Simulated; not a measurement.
# VO$_{2}$, single point

System: VO$_{2}$, a measured crystal structure (space group P4_2/mnm); the cell holds 6 atoms. Sizeable forces remain on the atoms, so the positions aren't those of the computed minimum. Source: COD entry 1539951, which need not be the ambient phase.

Computed with DFT, PBE, PAW, plane waves, scalar-relativistic.

Input:

```yaml
crystal:
  lattice:
    - [4.53, 0.0, 0.0]
    - [0.0, 4.53, 0.0]
    - [0.0, 0.0, 2.869]
  atoms:
    - { symbol: V, position: [0.0, 0.0, 0.0] }
    - { symbol: V, position: [0.5, 0.5, 0.5] }
    - { symbol: O, position: [0.305, 0.305, 0.0] }
    - { symbol: O, position: [0.195, 0.805, 0.5] }
    - { symbol: O, position: [0.695, 0.695, 0.0] }
    - { symbol: O, position: [0.805, 0.195, 0.5] }
hamiltonian:
  xc: pbe
  pseudopotentials: { kind: paw }
basis:
  ecutwfc: 420
kpoints:
  mp_grid: { grid: [1, 1, 1] }
scf:
  occupations: { method: gaussian, width: 0.02 }
  lower_state_search: "off"
  algorithm: density_mixing
  max_iter: 50
  mixing: {}
output:
  forces: true
  stress: true
```

Launched as:
```sh
dft run input.yaml --threads 2 --pin off --max-ram 5120MiB --backend cpu --events-out ev --progress --plain --runs-dir out
```

Output (shortened):

```
Pseudopotentials: kind: paw
Pseudopotential: V, paw, valence charge 13, recommended cutoff 420 eV (normal), V.paw
Pseudopotential: O, paw, valence charge 6, recommended cutoff 420 eV (normal), O.paw
Functional definition: PBE
Crystal: 6 atoms, lattice volume = 58.874 Å³
Basis set: ecut = 420 eV, 1153 PW (Γ), exchange–correlation on 64×64×40 points (8 copies of the dense FFT grid, shifted against one another)
Bands: 31, of which v1, the nominal top of the filled ones, is band 25 counted from 1 (24 counted from 0)
Symmetry: 16 space group operations
Space group: P42/mnm (ITA 136), of the structure as read, at distance tolerance 3.9e-5 Å
k-points: 1
Non-local potential: V, projectors of the file, l = 0: 3, l = 1: 2, l = 2: 3, l = 3: 1
Non-local potential: O, projectors of the file, l = 0: 2, l = 1: 2, l = 2: 1
Initial density: superposition of atomic densities (neutral atoms: chi_scale 0, normalization atom), corrected by the library's trained network
Initial wavefunctions: pseudopotential atomic-orbital guess
Functional: x = pbe(κ = 0.804, μ = 0.2195149727645171), c = pbe(β = 0.06672455060314922)
SCF iter   1: F=—  HF=-8093.030428 eV  |F-HF|=—  |Δ(HF+E_count)|=         —  Δρ=8.78e-2  dr2=3.07e0  ethr=1.77e-3  ⟨swp⟩=6.0  Hψ=110  notcnv=0
preconditioner: auto → Resta (q_TF=auto, 2.655 Å⁻¹)  ε∞=12.2  [insulator: Δε(μ)=0.253 eV  Ē_g=8.418 eV  σ=0.020 eV  W_gap=1.00  n_scr=18 (ndim 8)  ℏωp=28.2 eV  f_vac=0.028  D(μ)=0.00/eV (n_scr^D=0)  ε∞_Penn≈12.2]
SCF iter   2: F=—  HF=-8092.394415 eV  |F-HF|=—  |Δ(HF+E_count)|=   6.36e-1  Δρ=6.78e-2  dr2=2.10e0  ethr=1.77e-3  ⟨swp⟩=3.0  Hψ=61  notcnv=0  defer=2
SCF iter   3: F=—  HF=-8092.200102 eV  |F-HF|=—  |Δ(HF+E_count)|=   1.94e-1  Δρ=3.18e-2  dr2=5.01e-1  ethr=1.77e-3  ⟨swp⟩=3.0  Hψ=68  notcnv=0
SCF iter   4: F=—  HF=-8092.147730 eV  |F-HF|=—  |Δ(HF+E_count)|=   5.24e-2  Δρ=2.48e-2  dr2=1.86e-1  ethr=1.00e-3  ⟨swp⟩=2.0  Hψ=42  notcnv=0
SCF iter   5: F=—  HF=-8092.283487 eV  |F-HF|=—  |Δ(HF+E_count)|=   1.36e-1  Δρ=9.25e-2  dr2=1.72e0  ethr=3.72e-4  ⟨swp⟩=2.0  Hψ=49  notcnv=0  recentre
SCF iter   6: F=—  HF=-8092.153545 eV  |F-HF|=—  |Δ(HF+E_count)|=   1.30e-1  Δρ=2.53e-2  dr2=1.15e-1  ethr=3.72e-4  ⟨swp⟩=2.0  Hψ=44  notcnv=0  defer=1
SCF iter   7: F=—  HF=-8092.141195 eV  |F-HF|=—  |Δ(HF+E_count)|=   1.24e-2  Δρ=2.25e-2  dr2=9.69e-2  ethr=2.30e-4  ⟨swp⟩=1.0  Hψ=31  notcnv=0
SCF iter   8: F=—  HF=-8092.128889 eV  |F-HF|=—  |Δ(HF+E_count)|=   1.23e-2  Δρ=7.75e-3  dr2=1.18e-2  ethr=1.94e-4  ⟨swp⟩=2.0  Hψ=32  notcnv=0
SCF iter   9: F=—  HF=-8092.128366 eV  |F-HF|=—  |Δ(HF+E_count)|=   5.23e-4  Δρ=3.06e-3  dr2=1.96e-3  ethr=2.35e-5  ⟨swp⟩=1.0  Hψ=31  notcnv=0
SCF iter  10: F=—  HF=-8092.128337 eV  |F-HF|=—  |Δ(HF+E_count)|=   2.88e-5  Δρ=2.71e-3  dr2=1.44e-3  ethr=3.91e-6  ⟨swp⟩=2.0  Hψ=32  notcnv=0
SCF iter  11: F=—  HF=-8092.128291 eV  |F-HF|=—  |Δ(HF+E_count)|=   4.62e-5  Δρ=5.90e-4  dr2=6.81e-5  ethr=2.88e-6  ⟨swp⟩=1.0  Hψ=31  notcnv=0
SCF iter  12: F=—  HF=-8092.128078 eV  |F-HF|=—  |Δ(HF+E_count)|=   2.13e-4  Δρ=3.19e-4  dr2=1.99e-5  ethr=1.36e-7  ⟨swp⟩=1.0  Hψ=31  notcnv=0
SCF iter  13: F=—  HF=-8092.128077 eV  |F-HF|=—  |Δ(HF+E_count)|=   5.76e-7  Δρ=1.73e-4  dr2=5.92e-6  ethr=3.98e-8  ⟨swp⟩=1.0  Hψ=31  notcnv=0
SCF iter  14: F=—  HF=-8092.128077 eV  |F-HF|=—  |Δ(HF+E_count)|=   2.23e-7  Δρ=4.50e-5  dr2=3.87e-7  ethr=1.18e-8  ⟨swp⟩=1.0  Hψ=31  notcnv=0
SCF iter  15: F=-8092.128077 eV  HF=-8092.128077 eV  |F-HF|=1.98e-8  |Δ(HF+E_count)|=   1.85e-8  Δρ=1.16e-5  dr2=2.65e-8  ethr=2.00e-10  ⟨swp⟩=2.0  Hψ=92  notcnv=0
SCF 1 converged in 15 iterations: F = -8092.128077 eV  dr2 = 2.65e-8
  greatest PAW one-centre occupation: 1.000 electrons in one spin orbital (limit 2), on the V atom at site 1 (counted from 0), in its partial waves of l = 0
SCF converged after 15 iterations
Free energy (F): -8092.128077 eV
Harris-Foulkes:  -8092.128077 eV  (|F-HF|=1.98e-8)
Internal energy: -8092.111188 eV  (E = F + TS)
E sigma→0 (E₀):  -8092.119632 eV
Entropy (-TS):   -0.016889 eV (-2.815 meV/atom)
Fermi energy:    10.957493 eV
--- Per-component energies (eV) ---
  E_band       = -420.636942
  E_kinetic    = 1384.598316
  E_local      = -3588.740895  (includes V_loc(G=0)·N_el)
  E_nonlocal   = 94.471184
  E_hartree    = 1463.256143
  E_xc         = -555.502068
  E_vxc        = -706.589850  (∫ρ·V_xc dr)
  E_paw        = -2854.445739  (= ΣΔE_a)
  E_vpaw       = -530.900421  (= ΣTr[D̂ρ^β])
  E_aug_tail   = 0.010745  (compensation charges beyond the density's cutoff)
  E_ewald      = -4035.758874
  E_smearing   = -0.016889  (= −TS)
  E_closure    = 0.000000  (closes the sum)
  Σ components = -8092.128077   (vs F -8092.128077, Δ=0.00e0)
--- Forces (eV/Å), atoms counted from 1 ---
  atom   1  V      0.00000000     0.00000000     0.00000000
  atom   2  V      0.00000000    -0.00000000     0.00000000
  atom   3  O      3.46189088     3.46189088     0.00000000
  atom   4  O     -3.46189088     3.46189088     0.00000000
  atom   5  O     -3.46189088    -3.46189088     0.00000000
  atom   6  O      3.46189088    -3.46189088     0.00000000
  max |Σ_I F_I| component: 1.33e-15 eV/Å
--- Stress (GPa, compression-positive) ---
       18.534235       0.000000       0.000000
        0.000000      18.534235       0.000000
        0.000000       0.000000      17.282702
  P = ⅓ Tr σ = 18.1171 GPa (181.171 kbar)
```

A semilocal functional without U tends to delocalise d and f electrons, and can give a metal where the real compound is an insulator. Spin is off, though the compound may be magnetic. One k-point is far from converged for this cell: the case tests the SCF and predicts nothing for the material.

One setting is poor on purpose (one k-point (Gamma), no switch to direct minimisation), so the numbers aren't properties of the material.

The run took 0.52 s on 2 threads of Arm Neoverse V1 (shared host), peak memory 0.27 GiB.
